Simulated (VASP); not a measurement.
Write the native input for VASP 6.6.1 that does the following.

```yaml
Task: RPA correlation energy
Functional: PBE
Potentials_or_basis: VASP PAW PBE potentials, release 64 (As_GW, Al_GW)
Cutoff: 350 eV
k_mesh: 5 × 5 × 5
Occupations: gaussian, width 0.05 eV
Spin: no spin polarisation
Cutoff_of_the_response_function: 200
Frequency_points: 12
Further_INCAR_settings: ALGO = ACFDT; EDIFF = 1e-08; NBANDS = 589
```

Crystal: AlAs.

```xyz
2
Lattice="0.0000 2.6833 2.6833 2.6833 0.0000 2.6833 2.6833 2.6833 0.0000" Properties=species:S:1:pos:R:3 pbc="T T T"
As    0.0000    0.0000    0.0000
Al    2.6833    2.6833    2.6833
```

Measurements of this composition are mostly on another form, of space group No. 216.

The cell isn't the ideal one: volume scaled by 1.04.

These files were run (other wordings do the same):

POSCAR

```
AlAs
1.0
    0.0000000000      2.6833081020      2.6833081020
    2.6833081020      0.0000000000      2.6833081020
    2.6833081020      2.6833081020      0.0000000000
As Al
1 1
Direct
    0.0000000000      0.0000000000      0.0000000000
    0.5000000000      0.5000000000      0.5000000000
```

INCAR.step1

```
SYSTEM = AlAs
PREC     = Accurate       ! precision mode
ENCUT    = 350            ! plane-wave cutoff, eV
EDIFF    = 1E-8           ! SCF threshold, eV
ISMEAR   = 0              ! smearing method
SIGMA    = 0.05           ! smearing width, eV
LREAL    = .False.        ! projectors in reciprocal space
LASPH    = .True.         ! aspherical terms in the spheres
NELM     = 100            ! most SCF steps
ALGO     = Normal         ! electronic algorithm
LWAVE    = .True.         ! write WAVECAR
LCHARG   = .False.        ! write CHGCAR
GGA      = PE             ! functional
```

INCAR.step2

```
SYSTEM = AlAs
PREC     = Accurate       ! precision mode
ENCUT    = 350            ! plane-wave cutoff, eV
EDIFF    = 1E-8           ! SCF threshold, eV
ISMEAR   = 0              ! smearing method
SIGMA    = 0.05           ! smearing width, eV
LREAL    = .False.        ! projectors in reciprocal space
LASPH    = .True.         ! aspherical terms in the spheres
NELM     = 1              ! most SCF steps
ALGO     = EIGENVAL       ! electronic algorithm
LWAVE    = .False.        ! write WAVECAR
LCHARG   = .False.        ! write CHGCAR
GGA      = PE             ! functional
LHFCALC  = .True.         ! exact exchange
AEXX     = 1.0            ! exact-exchange fraction
ALDAC    = 0.0          
AGGAC    = 0.0          
ISTART   = 1            
PRECFOCK = Fast
```

INCAR.step3

```
SYSTEM = AlAs
PREC     = Accurate       ! precision mode
ENCUT    = 350            ! plane-wave cutoff, eV
EDIFF    = 1E-8           ! SCF threshold, eV
ISMEAR   = 0              ! smearing method
SIGMA    = 0.05           ! smearing width, eV
LREAL    = .False.        ! projectors in reciprocal space
LASPH    = .True.         ! aspherical terms in the spheres
NELM     = 1              ! most SCF steps
ALGO     = Exact          ! electronic algorithm
LWAVE    = .True.         ! write WAVECAR
LCHARG   = .False.        ! write CHGCAR
GGA      = PE             ! functional
NBANDS   = 589            ! bands
LOPTICS  = .True.         ! frequency-dependent dielectric function
ISTART   = 1
```

INCAR.step4

```
SYSTEM = AlAs
PREC     = Accurate       ! precision mode
ENCUT    = 350            ! plane-wave cutoff, eV
EDIFF    = 1E-8           ! SCF threshold, eV
ISMEAR   = 0              ! smearing method
SIGMA    = 0.05           ! smearing width, eV
LREAL    = .False.        ! projectors in reciprocal space
LASPH    = .True.         ! aspherical terms in the spheres
NELM     = 100            ! most SCF steps
ALGO     = ACFDT          ! electronic algorithm
LWAVE    = .False.        ! write WAVECAR
LCHARG   = .False.        ! write CHGCAR
GGA      = PE             ! functional
NBANDS   = 589            ! bands
ENCUTGW  = 200            ! cutoff of the response function
NOMEGA   = 12             ! frequency points
ISTART   = 1            
PRECFOCK = Fast
```

KPOINTS

```
Automatic mesh
0
Gamma
  5 5 5
  0 0 0
```

Potentials or basis: VASP PAW PBE potentials, release 64 (As_GW, Al_GW).

Command:

```sh
$ cat potpaw_PBE.64/As_GW/POTCAR potpaw_PBE.64/Al_GW/POTCAR > POTCAR
$ cp INCAR.step1 INCAR
$ mpirun -np 1 vasp_std > vasp.out
$ cp INCAR.step2 INCAR
$ mpirun -np 1 vasp_std > vasp.out
$ cp INCAR.step3 INCAR
$ mpirun -np 1 vasp_std > vasp.out
$ cp INCAR.step4 INCAR
$ mpirun -np 1 vasp_std > vasp.out
```

Results of the run:

| Item | Value |
| --- | --- |
| Band gap on the k mesh, mean-field level | none (metal or under the smearing width) |
| RPA correlation energy | -6.251 eV/atom |
| RPA total energy per cell | -26.630 eV |
| RPA correlation energy per cell | -12.501 eV |

Caveat: the k mesh is coarse (spacing up to 0.41 Å⁻¹), so the values aren't converged; the ground state has no gap, which makes the many-body step unreliable.

Run time: 9.4 min on 1 thread of AMD EPYC 9R45 96-Core Processor (Zen 5) (shared host), peak memory 0.86 GiB.
